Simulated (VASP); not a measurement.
# TlCl (Fm-3m) in VASP: further runs

One crystal, TlCl, is run at these levels: PBE+D3(BJ); tasks: single point, relaxation of cell and atoms.

Everything below comes from runs of VASP 6.6.1. Logs are shortened: lines on timing, memory, paths and dates and some standing lists are left out, and cuts for length are marked.

### 1 The structure

The structure is cubic, space group Fm-3m (No. 225). The conventional cell has a = 6.200 Å, b = 6.200 Å, c = 6.200 Å, α = 90.00°, β = 90.00°, γ = 90.00°. Tl (site symmetry m-3m) is surrounded by 6 Cl at 3.10 Å. Cl (site symmetry m-3m) has 6 Tl at 3.10 Å as nearest neighbours.

The cell comes from a database or a generator and needn't be the stable form of this composition.

### 2 Single point, PBE+D3(BJ)

Contents of INCAR:

```
SYSTEM = TlCl
PREC     = Accurate       ! precision mode
ENCUT    = 520            ! plane-wave cutoff, eV
EDIFF    = 1E-7           ! SCF threshold, eV
ISMEAR   = 0              ! smearing method
SIGMA    = 0.01           ! smearing width, eV
LREAL    = .FALSE.        ! projectors in reciprocal space
LASPH    = .TRUE.         ! aspherical terms in the spheres
NELM     = 100            ! most SCF steps
ALGO     = Fast           ! electronic algorithm
ISIF     = 2              ! what is computed and relaxed
LWAVE    = .FALSE.        ! write WAVECAR
LCHARG   = .FALSE.        ! write CHGCAR
GGA      = PE             ! functional
IVDW     = 12             ! dispersion correction
NBANDS   = 17             ! bands
```

Contents of KPOINTS:

```
Automatic mesh
0
G
  8 8 8
  0 0 0
```

Contents of POSCAR:

```
TlCl
1.0
    0.0000000000      3.1000661350      3.1000661350
    3.1000661350      0.0000000000      3.1000661350
    3.1000661350      3.1000661350      0.0000000000
Tl Cl
1 1
Direct
    0.0000000000      0.0000000000      0.0000000000
    0.5000000000      0.5000000000      0.5000000000
```

Potentials or basis: VASP PAW PBE potentials, release 64 (Tl_d, Cl).

The run is started by

```sh
> cat potpaw_PBE.64/Tl_d/POTCAR potpaw_PBE.64/Cl/POTCAR > POTCAR
> mpirun -np 1 vasp_std > vasp.out
```

OUTCAR:

```text
SYSTEM = TlCl
   PREC = Accurate
   ENCUT = 520
   EDIFF = 1E-7
   ISMEAR = 0
   LREAL = .FALSE.
   LASPH = .TRUE.
   NELM = 100
   ISIF = 2
   GGA = PE
   IVDW = 12
 IVDW          = 12

 ion  position               nearest neighbor table
   1  0.000  0.000  0.000-   2 3.10   2 3.10   2 3.10   2 3.10   2 3.10   2 3.10
   2  0.500  0.500  0.500-   1 3.10   1 3.10   1 3.10   1 3.10   1 3.10   1 3.10

  LATTYP: Found a face centered cubic cell.
 ALAT       =     6.2001322700

  Lattice vectors:

 A1 = (   0.0000000000,   3.1000661350,   3.1000661350)
 A2 = (   3.1000661350,   0.0000000000,   3.1000661350)
 A3 = (   3.1000661350,   3.1000661350,   0.0000000000)

Analysis of symmetry for initial positions (statically):
=====================================================================
 Subroutine PRICEL returns:
 Original cell was already a primitive cell.

 Routine SETGRP: Setting up the symmetry group for a
 face centered cubic supercell.

 Subroutine GETGRP returns: Found 48 space group operations
 (whereof 48 operations were pure point group operations)
 out of a pool of 48 trial point group operations.

The static configuration has the point symmetry O_h .

Analysis of symmetry for dynamics (positions and initial velocities):
=====================================================================
 Subroutine PRICEL returns:
 Original cell was already a primitive cell.

 Routine SETGRP: Setting up the symmetry group for a
 face centered cubic supercell.

 Subroutine GETGRP returns: Found 48 space group operations
 (whereof 48 operations were pure point group operations)
 out of a pool of 48 trial point group operations.

The dynamic configuration has the point symmetry O_h .

 Subroutine INISYM returns: Found 48 space group operations
 (whereof 48 operations are pure point group operations),
 and found     1 'primitive' translations

----------------------------------------------------------------------------------------

                                     Primitive cell

  volume of cell :      59.5858

  direct lattice vectors                    reciprocal lattice vectors
     0.000000000  3.100066135  3.100066135    -0.161286882  0.161286882  0.161286882
     3.100066135  0.000000000  3.100066135     0.161286882 -0.161286882  0.161286882
     3.100066135  3.100066135  0.000000000     0.161286882  0.161286882 -0.161286882

  length of vectors
     4.384155572  4.384155572  4.384155572     0.279357074  0.279357074  0.279357074

  position of ions in fractional coordinates (direct lattice)
     0.000000000  0.000000000  0.000000000
     0.500000000  0.500000000  0.500000000

  ion indices of the primitive-cell ions
   primitive index   ion index
                 1           1
                 2           2

----------------------------------------------------------------------------------------

 KPOINTS: Automatic mesh

Automatic generation of k-mesh.
 Grid dimensions read from file:
 generate k-points for:    8    8    8

 Generating k-lattice:

  Cartesian coordinates                     Fractional coordinates (reciprocal lattice)
    -0.020160860  0.020160860  0.020160860     0.125000000  0.000000000  0.000000000
     0.020160860 -0.020160860  0.020160860     0.000000000  0.125000000  0.000000000
     0.020160860  0.020160860 -0.020160860     0.000000000  0.000000000  0.125000000

  Length of vectors
     0.034919634  0.034919634  0.034919634

  Shift w.r.t. Gamma in fractional coordinates (k-lattice)
     0.000000000  0.000000000  0.000000000

 Subroutine IBZKPT returns following result:
 ===========================================

 Found     29 irreducible k-points:

 Following reciprocal coordinates:
            Coordinates               Weight
  0.000000  0.000000  0.000000      1.000000
  0.125000  0.000000  0.000000      8.000000
  0.250000  0.000000  0.000000      8.000000
  0.375000  0.000000  0.000000      8.000000
  0.500000  0.000000  0.000000      4.000000
  0.125000  0.125000  0.000000      6.000000
[... 16 lines left out ...]
  0.500000  0.250000  0.125000     48.000000
 -0.375000  0.250000  0.125000     24.000000
 [... further k-points ...]
   k-points           NKPTS =     29   k-points in BZ     NKDIM =     29   number of bands    NBANDS=     17
   number of dos      NEDOS =    301   number of ions     NIONS =      2
   total plane-waves  NPLWV =  46656
   dimension x,y,z NGX =    36 NGY =   36 NGZ =   36
   dimension x,y,z NGXF=    72 NGYF=   72 NGZF=   72
   ions per type =               1   1
   NGX,Y,Z   is equivalent  to a cutoff of  13.65, 13.65, 13.65 a.u.
   NGXF,Y,Z  is equivalent  to a cutoff of  27.30, 27.30, 27.30 a.u.
 SYSTEM =  TlCl
   PREC   = accura    normal or accurate (medium, high low for compatibility)
   ISTART =      0    job   : 0-new  1-cont  2-samecut
   ICHARG =      2    charge: 1-file 2-atom 10-const
   ISPIN  =      1    spin polarized calculation?
   LNONCOLLINEAR =      F non collinear calculations
   LSORBIT =      F    spin-orbit coupling
   LASPH  =      T    aspherical Exc in radial PAW
   ENCUT  =  520.0 eV  38.22 Ry    6.18 a.u.   8.15  8.15  8.15*2*pi/ulx,y,z
   NELM   =    100;   NELMIN=  2; NELMDL= -5     # of ELM steps
   EDIFF  = 0.1E-06   stopping-criterion for ELM
   LREAL  =      F    real-space projection
   EDIFFG = 0.1E-05   stopping-criterion for IOM
   NSW    =      0    number of steps for IOM
   IBRION =     -1    ionic relax: 0-MD 1-quasi-New 2-CG
   NFREE  =      0    steps in history (QN), initial steepest desc. (CG)
   ISIF   =      2    stress and relaxation
   ISYM   =      2    0-nonsym 1-usesym 2-fastsym
   POTIM  = 0.5000    time-step for ionic-motion
   TEBEG  =    0.0;   TEEND  =   0.0 temperature during run
   PSTRESS=    0.0 pullay stress
   NELECT =      20.0000    total number of electrons
   NUPDOWN=      -1.0000    fix difference up-down
   EMIN   =  10.00;   EMAX   =-10.00  energy-range for DOS
   EFERMI =   0.00;   METHOD = LEGACY
   ISMEAR =     0;   SIGMA  =   0.01  broadening in eV -4-tet -1-fermi 0-gaus
   EFERMI_NEDOS =   21; number of points for ismear=-14 and -15
   IALGO  =     68    algorithm
   IMIX   =      4    mixing-type and parameters
     AMIX     =   0.40;   BMIX     =  1.00
     AMIX_MAG =   1.60;   BMIX_MAG =  1.00
  volume/ion in A,a.u.               =      29.79       201.05
  Fermi-wavevector in a.u.,A,eV,Ry     =   1.137725  2.149988 17.611621  1.294418
  Thomas-Fermi vector in A             =   2.274430
   LORBIT       =      0    0 simple, 1 ext, 2 COOP (PROOUT), +10 PAW based schemes
   GGA     = PE    functional components
   LHFCALC =     F    Hartree Fock is set to
   AEXX    =    0.0000 exact exchange contribution
   IVDW    =    12    specifies the selected vdW correction
   LEPSILON=     F    determine dielectric tensor
   LRPA    =     F    only Hartree local field effects (RPA)
 non-spin polarized calculation
 RMM-DIIS sequential band-by-band and
 Gauss-broadening in eV      SIGMA  =   0.01
  energy-cutoff  :      520.00
  volume of cell :       59.59
 maximum number of plane-waves:      1639
 NGX is ok and might be reduce to    36
   NGX = 17   NGY = 17   NGZ = 17

 number of electron      20.0000002 magnetization

 Free energy of the ion-electron system (eV)
  ---------------------------------------------------
  ext. energy  EPLUGINS =         0.00000000
  ---------------------------------------------------
  free energy    TOTEN  =        -5.99766995 eV

  energy without entropy =       -5.99766995  energy(sigma->0) =       -5.99766995

 E-fermi :   2.9451     XC(G=0):  -8.6985

 val. band max:        2.8910852116   @ k =   0.5000   0.0000   0.0000
 cond. band min:       4.8726552750   @ k =   0.5000   0.0000   0.0000
 fundamental gap:      1.9815700634
 Fermi energy:         2.9450988418

 k-point     1 :       0.0000    0.0000    0.0000
  band No.  band energies     occupation
      1     -11.7308      2.00000
      2      -7.1666      2.00000
      3      -7.1666      2.00000
      4      -7.1666      2.00000
      5      -7.1434      2.00000
      6      -7.1434      2.00000
[... 9 lines left out ...]
     16      11.5649      0.00000
     17      13.2681      0.00000

 k-point     2 :       0.1250    0.0000    0.0000
  band No.  band energies     occupation
      1     -11.6967      2.00000
      2      -7.1671      2.00000
      3      -7.1640      2.00000
      4      -7.1640      2.00000
      5      -7.1473      2.00000
      6      -7.1473      2.00000
[... 9 lines left out ...]
     16      11.9146      0.00000
     17      14.2094      0.00000

 k-point     3 :       0.2500    0.0000    0.0000
  band No.  band energies     occupation
      1     -11.6121      2.00000
      2      -7.1834      2.00000
      3      -7.1834      2.00000
      4      -7.1701      2.00000
      5      -7.1310      2.00000
      6      -7.1310      2.00000
[... 9 lines left out ...]
     16      12.6465      0.00000
     17      15.8200      0.00000

 k-point     4 :       0.3750    0.0000    0.0000
  band No.  band energies     occupation
      1     -11.5240      2.00000
      2      -7.2074      2.00000
      3      -7.2074      2.00000
      4      -7.1756      2.00000
      5      -7.1097      2.00000
      6      -7.1097      2.00000
[... 9 lines left out ...]
     16      13.6818      0.00000
     17      15.3777      0.00000

 k-point     5 :       0.5000    0.0000    0.0000
  band No.  band energies     occupation
      1     -11.4865      2.00000
      2      -7.2174      2.00000
      3      -7.2174      2.00000
      4      -7.1789      2.00000
      5      -7.1006      2.00000
      6      -7.1006      2.00000
[... 9 lines left out ...]
     16      14.5132      0.00000
     17      14.5132      0.00000

 k-point     6 :       0.1250    0.1250    0.0000
  band No.  band energies     occupation
      1     -11.6876      2.00000
      2      -7.1722      2.00000
      3      -7.1623      2.00000
      4      -7.1556      2.00000
      5      -7.1556      2.00000
      6      -7.1383      2.00000
[... 9 lines left out ...]
     16      12.6630      0.00000
     17      13.7546      0.00000

 k-point     7 :       0.2500    0.1250    0.0000
  band No.  band energies     occupation
      1     -11.6256      2.00000
      2      -7.1774      2.00000
      3      -7.1732      2.00000
      4      -7.1585      2.00000
      5      -7.1397      2.00000
      6      -7.1250      2.00000
[... 9 lines left out ...]
     16      13.3518      0.00000
     17      15.0183      0.00000

 k-point     8 :       0.3750    0.1250    0.0000
  band No.  band energies     occupation
      1     -11.5449      2.00000
      2      -7.1876      2.00000
      3      -7.1807      2.00000
      4      -7.1719      2.00000
      5      -7.1191      2.00000
      6      -7.1054      2.00000
[... 9 lines left out ...]
     16      14.1950      0.00000
     17      15.5681      0.00000
[... 203 lines left out ...]
      1     -11.5233      2.00000
      2      -7.1965      2.00000
      3      -7.1229      2.00000
      4      -7.0938      2.00000
      5      -7.0872      2.00000
      6      -7.0013      2.00000
[... 9 lines left out ...]
     16      15.7308      0.00000
     17      15.7911      0.00000

 k-point    20 :      -0.3750    0.3750    0.0000
  band No.  band energies     occupation
      1     -11.5028      2.00000
      2      -7.1810      2.00000
      3      -7.1489      2.00000
      4      -7.1100      2.00000
      5      -7.0935      2.00000
      6      -7.0166      2.00000
[... 9 lines left out ...]
     16      15.3038      0.00000
     17      16.7339      0.00000

 k-point    21 :       0.5000    0.5000    0.0000
  band No.  band energies     occupation
      1     -11.5294      2.00000
      2      -7.2053      2.00000
      3      -7.1084      2.00000
      4      -7.0824      2.00000
      5      -7.0824      2.00000
      6      -6.9663      2.00000
[... 9 lines left out ...]
     16      15.6042      0.00000
     17      16.2336      0.00000

 k-point    22 :       0.3750    0.2500    0.1250
  band No.  band energies     occupation
      1     -11.5711      2.00000
      2      -7.1751      2.00000
      3      -7.1709      2.00000
      4      -7.1616      2.00000
      5      -7.1277      2.00000
      6      -7.1020      2.00000
[... 9 lines left out ...]
     16      14.0293      0.00000
     17      14.6761      0.00000

 k-point    23 :       0.5000    0.2500    0.1250
  band No.  band energies     occupation
      1     -11.5157      2.00000
      2      -7.1832      2.00000
      3      -7.1655      2.00000
      4      -7.1573      2.00000
      5      -7.1093      2.00000
      6      -7.0832      2.00000
[... 9 lines left out ...]
     16      14.4286      0.00000
     17      15.2304      0.00000

 k-point    24 :      -0.3750    0.2500    0.1250
  band No.  band energies     occupation
      1     -11.4925      2.00000
      2      -7.1905      2.00000
      3      -7.1583      2.00000
      4      -7.1561      2.00000
      5      -7.0983      2.00000
      6      -7.0786      2.00000
[... 9 lines left out ...]
     16      15.0841      0.00000
     17      15.0885      0.00000

 [... further k-points ...]

------------------------ aborting loop because EDIFF is reached ----------------------------------------

 Edisp (eV)   -0.47081

 E8    (eV) :    -0.2136

  FORCE on cell =-STRESS in cart. coord.  units (eV):
  Direction    XX          YY          ZZ          XY          YZ          ZX
  --------------------------------------------------------------------------------------
  -------------------------------------------------------------------------------------
  Total       1.08692     1.08692     1.08692     0.00000     0.00000     0.00000
  in kB      29.22565    29.22565    29.22565     0.00000     0.00000     0.00000
  external pressure =       29.23 kB  Pullay stress =        0.00 kB

 VOLUME and BASIS-vectors are now :
 -----------------------------------------------------------------------------
  energy-cutoff  :      520.00
  volume of cell :       59.59
      direct lattice vectors                 reciprocal lattice vectors
     0.000000000  3.100066135  3.100066135    -0.161286882  0.161286882  0.161286882
     3.100066135  0.000000000  3.100066135     0.161286882 -0.161286882  0.161286882
     3.100066135  3.100066135  0.000000000     0.161286882  0.161286882 -0.161286882

 POSITION                                       TOTAL-FORCE (eV/Angst)
 -----------------------------------------------------------------------------------
      0.00000      0.00000      0.00000         0.000000      0.000000      0.000000
      3.10007      3.10007      3.10007        -0.000000     -0.000000     -0.000000
 -----------------------------------------------------------------------------------
    total drift:                                0.000000      0.000000      0.000000

  FREE ENERGIE OF THE ION-ELECTRON SYSTEM (eV)
  ---------------------------------------------------
  free  energy   TOTEN  =        -6.4684752971 eV

  energy  without entropy=       -6.4684752971  energy(sigma->0) =       -6.46847530
```

It took 19 s on 1 thread of Intel Xeon 6975P-C (Granite Rapids), shared host; peak memory 0.22 GiB.

What came out:

```
Free energy                : -6.4685 eV
Pressure                   : 2.9 GPa
Band gap on the k mesh     : 1.98 eV, direct
Dispersion energy per atom : -0.235 eV
```

Caveat: spin-orbit coupling is left out, which as a rule narrows the gap of such compounds by several tenths of an eV.

### 3 Relaxation of cell and atoms, PBE+D3(BJ), target pressure 3 GPa, at which the enthalpy is minimised

This run uses another cell than the first one, of 33.73 Å³/atom, 1.132 times its volume.

Contents of INCAR:

```
PREC     = Accurate       # precision mode
ENCUT    = 600            # plane-wave cutoff, eV
EDIFF    = 1E-7           # SCF threshold, eV
ISMEAR   = 0              # smearing method
SIGMA    = 0.01           # smearing width, eV
LREAL    = False          # projectors in reciprocal space
LASPH    = True           # aspherical terms in the spheres
NELM     = 100            # most SCF steps
ALGO     = Normal         # electronic algorithm
ISIF     = 3              # what is computed and relaxed
LWAVE    = False          # write WAVECAR
LCHARG   = False          # write CHGCAR
GGA      = PE             # functional
IVDW     = 12             # dispersion correction
IBRION   = 2              # ionic algorithm
NSW      = 80             # ionic steps
EDIFFG   = -0.001         # ionic threshold
PSTRESS  = 30.0
```

Contents of KPOINTS:

```
Automatic mesh
0
Gamma
  8 8 8
```

Contents of POSCAR:

```
TlCl
1.0
    0.0000000000      3.2309287804      3.2309287804
    3.2309287804      0.0000000000      3.2309287804
    3.2309287804      3.2309287804      0.0000000000
Tl Cl
1 1
Direct
    0.0000000000      0.0000000000      0.0000000000
    0.5000000000      0.5000000000      0.5000000000
```

Potentials or basis: VASP PAW PBE potentials, release 64 (Tl_d, Cl).

The run is started by

```sh
> cat potpaw_PBE.64/Tl_d/POTCAR potpaw_PBE.64/Cl/POTCAR > POTCAR
> mpirun -np 1 vasp_std > vasp.out
```

It took 81 s on 1 thread of Intel Xeon 6975P-C (Granite Rapids), shared host; peak memory 0.26 GiB.

Results (log left out):

* Free energy: -6.4685 eV
* Relaxed volume: 29.78 Å³/atom
* Relaxed cell: a = 4.384 Å, b = 4.384 Å, c = 4.384 Å, α = 60.00°, β = 60.00°, γ = 60.00°
* Space group after relaxing (to 0.05 Å): Fm-3m (No. 225)
* Energy change on relaxing (the enthalpy is what falls): +56.3 meV/atom
* Ionic steps: 7
* Pressure after relaxing: 3.0 GPa
* Band gap on the k mesh: 1.98 eV, direct
* Dispersion energy per atom: -0.235 eV

The path:
| step | energy change (eV) | largest force (eV/Å) | pressure (GPa) | volume (Å³) |
| --- | --- | --- | --- | --- |
| 1 | 0.0000 | 0.0000 | -0.02 | 67.45 |
| 2 | 0.0814 | 0.0000 | 2.52 | 61.43 |
| 3 | 0.0969 | 0.0000 | 2.64 | 60.46 |
| 4 | 0.1334 | 0.0000 | 3.56 | 58.55 |
| 5 | 0.1103 | 0.0000 | 2.94 | 59.69 |
| 6 | 0.1130 | 0.0000 | 3.01 | 59.54 |
| 7 | 0.1126 | 0.0000 | 3.00 | 59.56 |

Final structure:
```
Tl Cl
1.0
     0.00000    3.09969    3.09969
     3.09969    0.00000    3.09969
     3.09969    3.09969    0.00000
Tl Cl
1 1
Direct
  0.00000 0.00000 0.00000
  0.50000 0.50000 0.50000
```

Levels at points of the mesh, in eV from the valence-band top:
| k point | band 7 | band 8 | band 9 | band 10 | band 11 | band 12 | band 13 | band 14 |
| --- | --- | --- | --- | --- | --- | --- | --- | --- |
| (0.00, 0.00, 0.00) | -4.31 | -2.49 | -2.49 | -2.49 | 7.13 | 7.13 | 7.13 | 8.67 |
| (0.50, 0.00, 0.00) | -5.77 | -2.24 | -2.24 | 0.00 | 1.98 | 4.51 | 4.51 | 9.50 |
| (0.50, 0.50, 0.00) | -3.95 | -3.81 | -3.04 | -3.04 | 5.02 | 6.08 | 6.39 | 6.39 |

Caveat: the cell is relaxed towards a set pressure, so the enthalpy falls and the energy may rise; spin-orbit coupling is left out, which as a rule narrows the gap of such compounds by several tenths of an eV. As with any semilocal functional, this PBE gap is likely too small.

(Continued in part 2 of 2.)
